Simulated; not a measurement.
Working through a comparison of functionals at one structure of KNbO3, space group P4mm

Computed with the DFT code, driven from Python.

The script reads `knbo3.xyz`:
```text
5
Lattice="3.996 0.0 0.0 0.0 3.996 0.0 0.0 0.0 4.063" Properties=species:S:1:pos:R:3 pbc="T T T"
K     0.00000000    0.00000000    0.07313400
Nb    1.99800000    1.99800000    2.03150000
O     1.99800000    1.99800000    0.17877200
O     1.99800000    0.00000000    2.19402000
O     0.00000000    1.99800000    2.19402000
```

Notebook, run cell by cell (the value of a cell's last expression is shown):

**Cell 1**
```python
import warnings

import dft as az
from tabulate import tabulate
```

**Cell 2**
```python
warnings.simplefilter("ignore", az.DeckWarning)
```

**Cell 3**
```python
knbo3 = az.Crystal.from_extxyz("knbo3.xyz")
```

**Cell 4**
```python
len(knbo3.resolved().sites)
```
Output:
```text
5
```

**Cell 5**
```python
job = (
    knbo3.calculation()
    .basis(450)
    .pseudopotentials("paw")
    .occupations("Fermi-Dirac", width=10 * az.meV)
    .kpoints(6)
    .stress()
)
```

**Cell 6**
```python
rows = []
for value in ["rpbe", "lda", "r2scan", "blyp"]:
    r = job.functional(value).run(threads=1, backend="cpu").report
    rows.append((value, r["free_energy_ev"] / len(r["lattice"]["sites"]), r["n_iterations"], sum(r["stress_gpa"][i][i] for i in range(3)) / 3, r["n_kpoints"]))

print(tabulate(rows, headers=["functional", "F/atom (eV)", "iterations", "P (GPa)", "k-points"], floatfmt=".4f", tablefmt="grid"))
```
Output:
```text
+--------------+---------------+--------------+-----------+------------+
| functional   |   F/atom (eV) |   iterations |   P (GPa) |   k-points |
+==============+===============+==============+===========+============+
| rpbe         |    -1562.7513 |            7 |    7.4321 |         40 |
+--------------+---------------+--------------+-----------+------------+
| lda          |    -1522.0510 |            8 |   -6.7653 |         40 |
+--------------+---------------+--------------+-----------+------------+
| r2scan       |    -1563.5851 |            8 |   -0.7865 |         40 |
+--------------+---------------+--------------+-----------+------------+
| blyp         |    -1564.4953 |            7 |    7.8719 |         40 |
+--------------+---------------+--------------+-----------+------------+
```

The cutoff lies under the one recommended for these potentials in some of the runs. The run is spin-unpolarised. Under the recommended cutoff a pressure can be off by several GPa, even in sign. Pressure is positive in compression. The starting cell is as deposited in a crystallographic database; the results hold for this polymorph, which needn't be the stable one. Total energies of different functionals can't be compared; pressures, moments and gaps at this one structure can. The script silences the warnings on its input, which a real study should read. Hardware and time: 30 s on 1 thread of Arm Neoverse V2, on a shared host, peak memory 0.55 GiB.
